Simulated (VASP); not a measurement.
# HfO2 (Fm-3m) in VASP: further runs, part 2 of 3

VASP 6.6.1. The steps go on from the part before.

## Step 4: Single point, PBE

Input file INCAR:

```
ADDGRID  = False        
ALGO     = Normal         # electronic algorithm
EDIFF    = 1E-7           # SCF threshold, eV
ENCUT    = 600            # plane-wave cutoff, eV
GGA      = PE             # functional
ISIF     = 2              # what is computed and relaxed
ISMEAR   = 0              # smearing method
LASPH    = True           # aspherical terms in the spheres
LCHARG   = False          # write CHGCAR
LREAL    = False          # projectors in reciprocal space
LWAVE    = False          # write WAVECAR
NELM     = 100            # most SCF steps
PREC     = Accurate       # precision mode
SIGMA    = 0.05           # smearing width, eV
```

Input file KPOINTS:

```
k-points
0
Gamma
  4 4 4
```

Input file POSCAR:

```
HfO2
1.0
    0.0000000000      2.5575000000      2.5575000000
    2.5575000000      0.0000000000      2.5575000000
    2.5575000000      2.5575000000      0.0000000000
Hf O
1 2
Direct
    0.0043290000      0.0365390000     -0.0536760000
    0.7378460000      0.7681010000      0.7539370000
    0.2618940000      0.2143190000      0.2323620000
```

Potentials or basis: VASP PAW PBE potentials, release 64 (Hf_pv, O).

Launch:

```bash
$ cat potpaw_PBE.64/Hf_pv/POTCAR potpaw_PBE.64/O/POTCAR > POTCAR
$ mpirun -np 1 vasp_std > vasp.out
```

OUTCAR:

```text
EDIFF = 1E-7
   ENCUT = 600
   GGA = PE
   ISIF = 2
   ISMEAR = 0
   LASPH = True
   LREAL = False
   NELM = 100
   PREC = Accurate

 Found     36 irreducible k-points:

 Following reciprocal coordinates:
            Coordinates               Weight
  0.000000  0.000000  0.000000      1.000000
  0.250000  0.000000  0.000000      2.000000
  0.000000  0.250000  0.000000      2.000000
  0.000000  0.000000  0.250000      2.000000
  0.250000  0.250000  0.250000      2.000000
  0.500000  0.000000  0.000000      1.000000
   k-points           NKPTS =     36   k-points in BZ     NKDIM =     36   number of bands    NBANDS=     15
   number of dos      NEDOS =    301   number of ions     NIONS =      3
   total plane-waves  NPLWV =  27000
   dimension x,y,z NGX =    30 NGY =   30 NGZ =   30
   dimension x,y,z NGXF=    60 NGYF=   60 NGZF=   60
   ions per type =               1   2
   NGX,Y,Z   is equivalent  to a cutoff of  13.79, 13.79, 13.79 a.u.
   NGXF,Y,Z  is equivalent  to a cutoff of  27.58, 27.58, 27.58 a.u.
 SYSTEM =  unknown system
   PREC   = accura    normal or accurate (medium, high low for compatibility)
   ISTART =      0    job   : 0-new  1-cont  2-samecut
   ICHARG =      2    charge: 1-file 2-atom 10-const
   ISPIN  =      1    spin polarized calculation?
   LNONCOLLINEAR =      F non collinear calculations
   LSORBIT =      F    spin-orbit coupling
   LASPH  =      T    aspherical Exc in radial PAW
   ENCUT  =  600.0 eV  44.10 Ry    6.64 a.u.   7.22  7.22  7.22*2*pi/ulx,y,z
   NELM   =    100;   NELMIN=  2; NELMDL= -5     # of ELM steps
   EDIFF  = 0.1E-06   stopping-criterion for ELM
   LREAL  =      F    real-space projection
   EDIFFG = 0.1E-05   stopping-criterion for IOM
   NSW    =      0    number of steps for IOM
   IBRION =     -1    ionic relax: 0-MD 1-quasi-New 2-CG
   NFREE  =      0    steps in history (QN), initial steepest desc. (CG)
   ISIF   =      2    stress and relaxation
   ISYM   =      2    0-nonsym 1-usesym 2-fastsym
   POTIM  = 0.5000    time-step for ionic-motion
   TEBEG  =    0.0;   TEEND  =   0.0 temperature during run
   PSTRESS=    0.0 pullay stress
   NELECT =      22.0000    total number of electrons
   NUPDOWN=      -1.0000    fix difference up-down
   EMIN   =  10.00;   EMAX   =-10.00  energy-range for DOS
   EFERMI =   0.00;   METHOD = LEGACY
   ISMEAR =     0;   SIGMA  =   0.05  broadening in eV -4-tet -1-fermi 0-gaus
   EFERMI_NEDOS =   21; number of points for ismear=-14 and -15
   IALGO  =     38    algorithm
   IMIX   =      4    mixing-type and parameters
     AMIX     =   0.40;   BMIX     =  1.00
     AMIX_MAG =   1.60;   BMIX_MAG =  1.00
  volume/ion in A,a.u.               =      11.15        75.26
  Fermi-wavevector in a.u.,A,eV,Ry     =   1.423607  2.690227 27.574337  2.026657
  Thomas-Fermi vector in A             =   2.544186
   LORBIT       =      0    0 simple, 1 ext, 2 COOP (PROOUT), +10 PAW based schemes
   GGA     = PE    functional components
   LHFCALC =     F    Hartree Fock is set to
   AEXX    =    0.0000 exact exchange contribution
   IVDW    =     0    specifies the selected vdW correction
   LEPSILON=     F    determine dielectric tensor
   LRPA    =     F    only Hartree local field effects (RPA)
 non-spin polarized calculation
 Gauss-broadening in eV      SIGMA  =   0.05
  energy-cutoff  :      600.00
  volume of cell :       33.46
 maximum number of plane-waves:      1139
 NGX is ok and might be reduce to    30
   NGX = 15   NGY = 15   NGZ = 15

 number of electron      22.0000000 magnetization

 Free energy of the ion-electron system (eV)
  ---------------------------------------------------
  ext. energy  EPLUGINS =         0.00000000
  ---------------------------------------------------
  free energy    TOTEN  =       -30.02880911 eV

  energy without entropy =      -30.02880911  energy(sigma->0) =      -30.02880911

 E-fermi :   4.4546     XC(G=0): -11.6867

 val. band max:        4.2110176941   @ k =   0.0000   0.5000   0.5000
 cond. band min:       7.8358700398   @ k =   0.5000  -0.2500  -0.2500
 fundamental gap:      3.6248523457
 Fermi energy:         4.4546427632

 k-point     1 :       0.0000    0.0000    0.0000
  band No.  band energies     occupation
      1     -25.7429      2.00000
      2     -25.6935      2.00000
      3     -25.6654      2.00000
      4     -14.5715      2.00000
      5     -11.6692      2.00000
      6      -1.3249      2.00000
      7      -1.1854      2.00000
      8      -0.7744      2.00000
      9       3.2024      2.00000
     10       3.2252      2.00000
     11       3.5462      2.00000
     12       7.9492      0.00000
     13       8.3147      0.00000
     14       9.4886      0.00000
     15      13.4049      0.00000

 k-point     2 :       0.2500    0.0000    0.0000
  band No.  band energies     occupation
      1     -25.8926      2.00000
      2     -25.7642      2.00000
      3     -25.7043      2.00000
      4     -13.8549      2.00000
      5     -12.1562      2.00000
      6      -0.6657      2.00000
      7      -0.5964      2.00000
      8       0.3640      2.00000
      9       1.9351      2.00000
     10       2.5950      2.00000
     11       2.6249      2.00000
     12       8.5003      0.00000
     13       8.9567      0.00000
     14      10.5685      0.00000
     15      12.6048      0.00000

 k-point     3 :       0.0000    0.2500    0.0000
  band No.  band energies     occupation
      1     -25.9179      2.00000
      2     -25.7214      2.00000
      3     -25.6887      2.00000
      4     -14.0290      2.00000
      5     -12.0362      2.00000
      6      -0.9147      2.00000
      7      -0.8482      2.00000
      8       0.2999      2.00000
      9       2.1770      2.00000
     10       2.6442      2.00000
     11       2.9306      2.00000
     12       8.5591      0.00000
     13       8.6765      0.00000
     14      11.1458      0.00000
     15      12.1536      0.00000

 k-point     4 :       0.0000    0.0000    0.2500
  band No.  band energies     occupation
      1     -25.9120      2.00000
      2     -25.7393      2.00000
      3     -25.6907      2.00000
      4     -13.9548      2.00000
      5     -12.0886      2.00000
      6      -0.7897      2.00000
      7      -0.7409      2.00000
      8       0.2986      2.00000
      9       2.1553      2.00000
     10       2.5509      2.00000
     11       2.7922      2.00000
     12       8.5640      0.00000
     13       8.7405      0.00000
     14      10.8312      0.00000
     15      12.5387      0.00000

 k-point     5 :       0.2500    0.2500    0.2500
  band No.  band energies     occupation
      1     -25.8953      2.00000
      2     -25.7650      2.00000
      3     -25.7141      2.00000
      4     -13.7968      2.00000
      5     -12.1793      2.00000
      6      -0.6266      2.00000
      7      -0.4890      2.00000
      8       0.4214      2.00000
      9       1.8260      2.00000
     10       2.5038      2.00000
     11       2.5670      2.00000
     12       8.6311      0.00000
     13       8.9731      0.00000
     14      10.3926      0.00000
     15      12.5717      0.00000

 k-point     6 :       0.5000    0.0000    0.0000
  band No.  band energies     occupation
      1     -26.0885      2.00000
      2     -25.7877      2.00000
      3     -25.7296      2.00000
      4     -13.2108      2.00000
      5     -12.4367      2.00000
      6      -0.2298      2.00000
      7       0.1858      2.00000
      8       1.0234      2.00000
      9       1.3711      2.00000
     10       1.8859      2.00000
     11       2.3590      2.00000
     12       8.4608      0.00000
     13       8.8540      0.00000
     14      10.6829      0.00000
     15      12.4418      0.00000

 [... further k-points ...]

------------------------ aborting loop because EDIFF is reached ----------------------------------------

  FORCE on cell =-STRESS in cart. coord.  units (eV):
  Direction    XX          YY          ZZ          XY          YZ          ZX
  --------------------------------------------------------------------------------------
  -------------------------------------------------------------------------------------
  Total       -0.0674222     -0.7166196     -0.6046686      0.4601075      0.6809222     -0.0883048
  in kB       -3.2287645    -34.3180306    -28.9568347     22.0339821     32.6085254     -4.2288077
  external PRESSURE =     -22.1678766 kB  Pullay stress =       0.0000000 kB

 VOLUME and BASIS-vectors are now :
 -----------------------------------------------------------------------------
  energy-cutoff  :      600.00
  volume of cell :       33.46
      direct lattice vectors                 reciprocal lattice vectors
     0.000000000  2.557500000  2.557500000    -0.195503421  0.195503421  0.195503421
     2.557500000  0.000000000  2.557500000     0.195503421 -0.195503421  0.195503421
     2.557500000  2.557500000  0.000000000     0.195503421  0.195503421 -0.195503421

 POSITION                                       TOTAL-FORCE (eV/Angst)
 -----------------------------------------------------------------------------------
      2.51367      2.43130      0.10452         0.161439      0.110137     -0.262911
      3.89261      3.81524      3.85146        -1.632913     -0.105521     -0.540093
      1.14239      1.26406      1.21791         1.471475     -0.004615      0.803005
 -----------------------------------------------------------------------------------
    total drift:                               -0.000047      0.000018     -0.000016

  FREE ENERGIE OF THE ION-ELECTRON SYSTEM (eV)
  ---------------------------------------------------
  free  energy   TOTEN  =       -30.0288091096 eV

  energy  without entropy=      -30.0288091096  energy(sigma->0) =      -30.02880911
```

Wall time 55 s (1 thread of AMD EPYC 7R43 (Zen 3), shared host); peak memory 0.15 GiB.

These settings aren't checked as converged: the numbers below hold their error.

What came out:

| Property | Result |
| --- | --- |
| Free energy | -30.0288 eV |
| Pressure | -2.2 GPa |
| Largest force | 1.723 eV/Å |
| Band gap on the k mesh | 3.62 eV, indirect (least direct gap 3.64 eV) |

Caveat: the k mesh is coarse (spacing up to 0.53 Å⁻¹), so the values aren't converged; spin-orbit coupling is left out, which moves the levels of the heavy elements.

## Step 5: Single point, PBE

INCAR, as its differences from that of step 4:

```diff
@@ -3,3 +3,3 @@
 EDIFF    = 1E-7           # SCF threshold, eV
-ENCUT    = 600            # plane-wave cutoff, eV
+ENCUT    = 400            # plane-wave cutoff, eV
 GGA      = PE             # functional
```

Input file KPOINTS:

```
k-points
0
Gamma
  5 5 5
```

Input file POSCAR:

```
HfO2
1.0
    0.0000000000      2.5575000000      2.5575000000
    2.5575000000      0.0000000000      2.5575000000
    2.5575000000      2.5575000000      0.0000000000
Hf O
1 2
Direct
    0.0000000000      0.0000000000      0.0000000000
    0.7500000000      0.7500000000      0.7500000000
    0.2500000000      0.2500000000      0.2500000000
```

Potentials or basis: VASP PAW PBE potentials, release 64 (Hf_pv, O).

Launch:

```bash
$ cat potpaw_PBE.64/Hf_pv/POTCAR potpaw_PBE.64/O/POTCAR > POTCAR
$ mpirun -np 1 vasp_std > vasp.out
```

OUTCAR:

```text
EDIFF = 1E-7
   ENCUT = 400
   GGA = PE
   ISIF = 2
   ISMEAR = 0
   LASPH = True
   LREAL = False
   NELM = 100
   PREC = Accurate

 Found     10 irreducible k-points:

 Following reciprocal coordinates:
            Coordinates               Weight
  0.000000  0.000000  0.000000      1.000000
  0.200000  0.000000  0.000000      8.000000
  0.400000  0.000000  0.000000      8.000000
  0.200000  0.200000  0.000000      6.000000
  0.400000  0.200000  0.000000     24.000000
 -0.400000  0.200000  0.000000     24.000000
   k-points           NKPTS =     10   k-points in BZ     NKDIM =     10   number of bands    NBANDS=     15
   number of dos      NEDOS =    301   number of ions     NIONS =      3
   total plane-waves  NPLWV =  13824
   dimension x,y,z NGX =    24 NGY =   24 NGZ =   24
   dimension x,y,z NGXF=    48 NGYF=   48 NGZF=   48
   ions per type =               1   2
   NGX,Y,Z   is equivalent  to a cutoff of  11.03, 11.03, 11.03 a.u.
   NGXF,Y,Z  is equivalent  to a cutoff of  22.06, 22.06, 22.06 a.u.
 SYSTEM =  unknown system
   PREC   = accura    normal or accurate (medium, high low for compatibility)
   ISTART =      0    job   : 0-new  1-cont  2-samecut
   ICHARG =      2    charge: 1-file 2-atom 10-const
   ISPIN  =      1    spin polarized calculation?
   LNONCOLLINEAR =      F non collinear calculations
   LSORBIT =      F    spin-orbit coupling
   LASPH  =      T    aspherical Exc in radial PAW
   ENCUT  =  400.0 eV  29.40 Ry    5.42 a.u.   5.90  5.90  5.90*2*pi/ulx,y,z
   NELM   =    100;   NELMIN=  2; NELMDL= -5     # of ELM steps
   EDIFF  = 0.1E-06   stopping-criterion for ELM
   LREAL  =      F    real-space projection
   EDIFFG = 0.1E-05   stopping-criterion for IOM
   NSW    =      0    number of steps for IOM
   IBRION =     -1    ionic relax: 0-MD 1-quasi-New 2-CG
   NFREE  =      0    steps in history (QN), initial steepest desc. (CG)
   ISIF   =      2    stress and relaxation
   ISYM   =      2    0-nonsym 1-usesym 2-fastsym
   POTIM  = 0.5000    time-step for ionic-motion
   TEBEG  =    0.0;   TEEND  =   0.0 temperature during run
   PSTRESS=    0.0 pullay stress
   NELECT =      22.0000    total number of electrons
   NUPDOWN=      -1.0000    fix difference up-down
   EMIN   =  10.00;   EMAX   =-10.00  energy-range for DOS
   EFERMI =   0.00;   METHOD = LEGACY
   ISMEAR =     0;   SIGMA  =   0.05  broadening in eV -4-tet -1-fermi 0-gaus
[... 21 lines left out ...]

 number of electron      21.9999984 magnetization

 Free energy of the ion-electron system (eV)
  ---------------------------------------------------
  ext. energy  EPLUGINS =         0.00000000
  ---------------------------------------------------
  free energy    TOTEN  =       -30.27378151 eV

  energy without entropy =      -30.27378151  energy(sigma->0) =      -30.27378151

 E-fermi :   4.0901     XC(G=0): -11.6961

 val. band max:        3.8553256392   @ k =  -0.4000   0.4000   0.0000
 cond. band min:       7.8700793504   @ k =   0.0000   0.0000   0.0000
 fundamental gap:      4.0147537112
 Fermi energy:         4.0901224344

 k-point     1 :       0.0000    0.0000    0.0000
  band No.  band energies     occupation
      1     -25.7583      2.00000
      2     -25.7583      2.00000
      3     -25.7583      2.00000
      4     -14.5187      2.00000
      5     -11.6230      2.00000
      6      -1.1373      2.00000
      7      -1.1373      2.00000
      8      -1.1373      2.00000
      9       3.4516      2.00000
     10       3.4516      2.00000
     11       3.4516      2.00000
     12       7.8701      0.00000
     13       7.8701      0.00000
     14       9.6745      0.00000
[... 77 lines left out ...]
      2     -25.9049      2.00000
      3     -25.8173      2.00000
      4     -13.0516      2.00000
      5     -12.4781      2.00000
      6      -0.7466      2.00000
      7       0.1758      2.00000
      8       0.3822      2.00000
      9       1.7623      2.00000
     10       2.4369      2.00000
     11       2.9579      2.00000
     12       8.4373      0.00000
     13       9.0265      0.00000
     14      10.8294      0.00000
     15      11.9669      0.00000

 [... further k-points ...]

------------------------ aborting loop because EDIFF is reached ----------------------------------------

  FORCE on cell =-STRESS in cart. coord.  units (eV):
  Direction    XX          YY          ZZ          XY          YZ          ZX
  --------------------------------------------------------------------------------------
  -------------------------------------------------------------------------------------
  Total       -2.4673102     -2.4673102     -2.4673102     -0.0000000     -0.0000000     -0.0000000
  in kB     -118.1564432   -118.1564432   -118.1564432     -0.0000000     -0.0000000     -0.0000000
  external PRESSURE =    -118.1564432 kB  Pullay stress =       0.0000000 kB

 VOLUME and BASIS-vectors are now :
 -----------------------------------------------------------------------------
  energy-cutoff  :      400.00
  volume of cell :       33.46
      direct lattice vectors                 reciprocal lattice vectors
     0.000000000  2.557500000  2.557500000    -0.195503421  0.195503421  0.195503421
     2.557500000  0.000000000  2.557500000     0.195503421 -0.195503421  0.195503421
     2.557500000  2.557500000  0.000000000     0.195503421  0.195503421 -0.195503421

 POSITION                                       TOTAL-FORCE (eV/Angst)
 -----------------------------------------------------------------------------------
      0.00000      0.00000      0.00000        -0.000000     -0.000000      0.000000
      3.83625      3.83625      3.83625         0.000000     -0.000000      0.000000
      1.27875      1.27875      1.27875         0.000000      0.000000     -0.000000
 -----------------------------------------------------------------------------------
    total drift:                               -0.000000      0.000000      0.000000

  FREE ENERGIE OF THE ION-ELECTRON SYSTEM (eV)
  ---------------------------------------------------
  free  energy   TOTEN  =       -30.2737815107 eV

  energy  without entropy=      -30.2737815107  energy(sigma->0) =      -30.27378151
```

stdout:

```text
POSCAR found type information on POSCAR HfO
 POSCAR found :  2 types and       3 ions
 scaLAPACK will be used
 LDA part: xc-table for (Slater+PW92), standard interpolation
 POSCAR, INCAR and KPOINTS ok, starting setup
 FFT: planning ... GRIDC
 FFT: planning ... GRID_SOFT
 FFT: planning ... GRID
 WAVECAR not read
 entering main loop
```

Wall time 11 s (1 thread of AMD EPYC 7R43 (Zen 3), shared host); peak memory 0.1 GiB.

The run converged, but some of its settings lie outside the range that counts as converged, so its numbers aren't taken as properties of the crystal.

What came out:

```
Free energy            : -30.2738 eV
Band gap on the k mesh : 4.01 eV, indirect (least direct gap 4.34 eV)
```

Caveat: the k mesh is coarse (spacing up to 0.43 Å⁻¹), so the values aren't converged; the cutoff is under 1.25 times the usual one of these potentials, so pressure, stress and relaxed cells hold a basis-set (Pulay) error; spin-orbit coupling is left out, which moves the levels of the heavy elements; an odd mesh through Γ misses points on the zone boundary, where band edges often lie.

(Continued in part 3 of 3.)
